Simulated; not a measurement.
Level of theory: DFT PBE, scalar-relativistic, plane waves, PAW.

Structure of MoP₂:

```
Mo P
1.0
     1.58074   -5.61238    0.00000
     1.58074    5.61238    0.00000
     0.00000    0.00000    5.00745
Mo P
2 4
Direct
  0.90667 0.09333 0.49838
  0.09333 0.90667 0.99838
  0.56940 0.43060 0.38001
  0.43060 0.56940 0.88001
  0.29814 0.70186 0.19661
  0.70186 0.29814 0.69661
```

Plane waves to 420 eV, a k mesh through Γ of 12×12×8 on the computed 6-atom cell and Gaussian smearing (0.10 eV); no spin polarisation.

Levels along Γ–Y–C0 | Σ0–Γ–Z–A0 | E0–T–Y | Γ–S–R–Z–T, in eV from the Fermi level, sorted by energy at each point. Points in fractions of the primitive reciprocal vectors: Γ (0.000 0.000 0.000), Y (-0.500 0.500 0.000), C0 (-0.270 0.730 0.000), Σ0 (0.270 0.270 0.000), Z (0.000 0.000 0.500), A0 (0.270 0.270 0.500), E0 (-0.270 0.730 0.500), T (-0.500 0.500 0.500), S (0.000 0.500 0.000), R (0.000 0.500 0.500).
```csv
point,"k (1/Å, with 2π)",band 21,band 22,band 23,band 24,band 25,band 26,band 27
Γ,0.000,-1.95,-1.40,-1.08,-0.85,0.36,1.03,1.31
-,0.080,-1.96,-1.44,-1.02,-0.83,0.36,1.00,1.18
-,0.160,-1.96,-1.50,-0.89,-0.78,0.38,0.87,0.93
-,0.240,-1.90,-1.51,-0.75,-0.70,0.43,0.50,0.83
-,0.320,-1.77,-1.51,-0.64,-0.64,0.14,0.54,0.77
-,0.400,-1.58,-1.52,-0.65,-0.60,-0.14,0.62,0.81
-,0.480,-1.53,-1.35,-0.82,-0.60,-0.24,0.61,0.96
Y,0.560,-1.53,-1.09,-1.08,-0.61,-0.26,0.60,1.03
-,0.691,-1.76,-1.32,-1.05,-0.74,-0.36,0.96,1.25
-,0.821,-1.65,-1.56,-1.18,-1.08,-0.17,1.59,1.66
-,0.952,-1.76,-1.41,-1.40,-1.11,0.16,1.51,2.07
-,1.083,-1.98,-1.56,-1.42,-0.81,0.53,1.22,2.30
-,1.213,-2.15,-1.78,-1.58,-0.43,0.90,1.16,2.36
-,1.344,-2.52,-1.82,-1.79,-0.10,1.28,1.32,2.32
C0,1.475,-2.69,-2.09,-1.65,0.09,1.55,1.61,2.22
Σ0,1.475,-2.69,-2.09,-1.65,0.09,1.55,1.61,2.22
-,1.628,-2.92,-2.31,-1.43,0.14,1.74,1.74,1.87
-,1.781,-3.00,-2.35,-1.18,0.08,1.43,1.62,1.82
-,1.934,-2.79,-2.18,-0.94,-0.04,1.04,1.35,1.69
-,2.087,-2.41,-1.91,-0.80,-0.22,0.82,1.12,1.60
-,2.241,-2.15,-1.62,-0.85,-0.47,0.73,1.06,1.66
-,2.394,-2.01,-1.42,-1.00,-0.74,0.53,1.12,1.31
Γ,2.547,-1.95,-1.40,-1.08,-0.85,0.36,1.03,1.31
-,2.637,-1.81,-1.39,-1.09,-0.79,0.38,1.04,1.34
-,2.726,-1.54,-1.35,-1.12,-0.65,0.45,1.07,1.43
-,2.816,-1.29,-1.24,-1.13,-0.47,0.56,1.09,1.58
-,2.906,-1.22,-1.12,-0.95,-0.32,0.68,1.09,1.76
-,2.995,-1.14,-1.08,-0.67,-0.23,0.80,1.07,1.93
-,3.085,-1.07,-1.04,-0.44,-0.21,0.90,1.03,2.06
Z,3.175,-1.03,-1.03,-0.28,-0.28,0.98,0.98,2.13
-,3.328,-1.07,-1.07,-0.54,-0.54,1.18,1.18,1.84
-,3.481,-1.29,-1.29,-0.89,-0.89,1.13,1.13,1.71
-,3.634,-1.71,-1.71,-1.01,-1.01,0.93,0.93,1.86
-,3.787,-2.11,-2.11,-0.97,-0.97,1.08,1.08,2.00
-,3.941,-2.43,-2.43,-0.92,-0.92,1.53,1.53,1.90
-,4.094,-2.68,-2.68,-0.97,-0.97,1.78,1.78,2.02
A0,4.247,-2.89,-2.89,-1.06,-1.06,1.82,1.82,2.07
E0,4.247,-2.89,-2.89,-1.06,-1.06,1.82,1.82,2.07
-,4.378,-2.91,-2.91,-1.11,-1.11,1.71,1.71,2.00
-,4.508,-2.71,-2.71,-1.18,-1.18,1.51,1.51,2.01
-,4.639,-2.40,-2.40,-1.26,-1.26,1.47,1.47,2.06
-,4.770,-2.07,-2.07,-1.31,-1.31,1.54,1.54,2.26
-,4.901,-1.80,-1.80,-1.27,-1.27,1.63,1.63,2.41
-,5.031,-1.61,-1.61,-1.15,-1.15,1.39,1.39,2.39
T,5.162,-1.54,-1.54,-1.04,-1.04,1.16,1.16,2.53
-,5.252,-1.72,-1.36,-1.14,-0.95,1.15,1.16,2.09
-,5.341,-1.88,-1.22,-1.17,-0.89,1.14,1.16,1.60
-,5.431,-1.98,-1.28,-0.99,-0.87,1.10,1.11,1.14
-,5.521,-1.95,-1.30,-0.90,-0.83,0.63,1.05,1.08
-,5.610,-1.80,-1.25,-0.97,-0.71,0.21,0.88,1.05
-,5.700,-1.62,-1.15,-1.05,-0.63,-0.12,0.69,1.03
Y,5.789,-1.53,-1.09,-1.08,-0.61,-0.26,0.60,1.03
Γ,5.789,-1.95,-1.40,-1.08,-0.85,0.36,1.03,1.31
-,5.937,-2.00,-1.41,-1.00,-0.75,0.52,1.09,1.28
-,6.084,-2.11,-1.59,-0.85,-0.49,0.72,0.90,1.60
-,6.232,-2.31,-1.83,-0.83,-0.26,0.71,0.96,1.82
-,6.379,-2.62,-2.04,-1.02,-0.11,0.84,1.28,1.73
-,6.527,-2.79,-2.25,-1.24,0.00,1.17,1.45,1.74
-,6.674,-2.62,-2.41,-1.35,0.12,1.16,1.63,2.04
S,6.822,-2.63,-2.35,-1.37,0.18,1.08,1.85,2.10
-,6.911,-2.63,-2.38,-1.36,0.14,1.12,1.87,2.06
-,7.001,-2.65,-2.45,-1.33,0.03,1.21,1.92,1.99
-,7.091,-2.70,-2.56,-1.30,-0.14,1.37,1.92,1.99
-,7.180,-2.82,-2.72,-1.24,-0.35,1.58,1.71,2.00
-,7.270,-2.93,-2.90,-1.15,-0.57,1.43,1.66,1.99
-,7.359,-2.98,-2.98,-1.04,-0.77,1.28,1.48,2.09
R,7.449,-2.99,-2.99,-0.92,-0.92,1.31,1.31,2.16
-,7.597,-2.83,-2.83,-0.94,-0.94,1.35,1.35,1.97
-,7.744,-2.52,-2.52,-1.00,-1.00,1.27,1.27,1.81
-,7.892,-2.14,-2.14,-1.07,-1.07,1.01,1.01,1.96
-,8.039,-1.70,-1.70,-1.06,-1.06,0.97,0.97,1.91
-,8.187,-1.28,-1.28,-0.88,-0.88,1.18,1.18,1.73
-,8.334,-1.07,-1.07,-0.52,-0.52,1.16,1.16,1.88
Z,8.482,-1.03,-1.03,-0.28,-0.28,0.98,0.98,2.13
-,8.561,-1.08,-1.08,-0.32,-0.32,0.98,0.98,2.16
-,8.641,-1.19,-1.19,-0.43,-0.43,1.01,1.01,2.23
-,8.721,-1.33,-1.33,-0.58,-0.58,1.04,1.04,2.32
-,8.801,-1.44,-1.44,-0.75,-0.75,1.07,1.07,2.41
-,8.881,-1.51,-1.51,-0.90,-0.90,1.11,1.11,2.48
-,8.961,-1.53,-1.53,-1.00,-1.00,1.14,1.14,2.52
T,9.041,-1.54,-1.54,-1.04,-1.04,1.16,1.16,2.53
```

Time and hardware: a run of the PBE single point behind this (6 atoms in its input) took 2.4 min on 2 threads of Arm Neoverse V2, with a peak memory of 1.4 GiB. Command: `dft run input.yaml --threads 2 --pin off --max-ram 5120MiB --backend cpu --events-out ev --progress --plain --runs-dir out`. The host was shared, so the time is rough. The program was a development build.
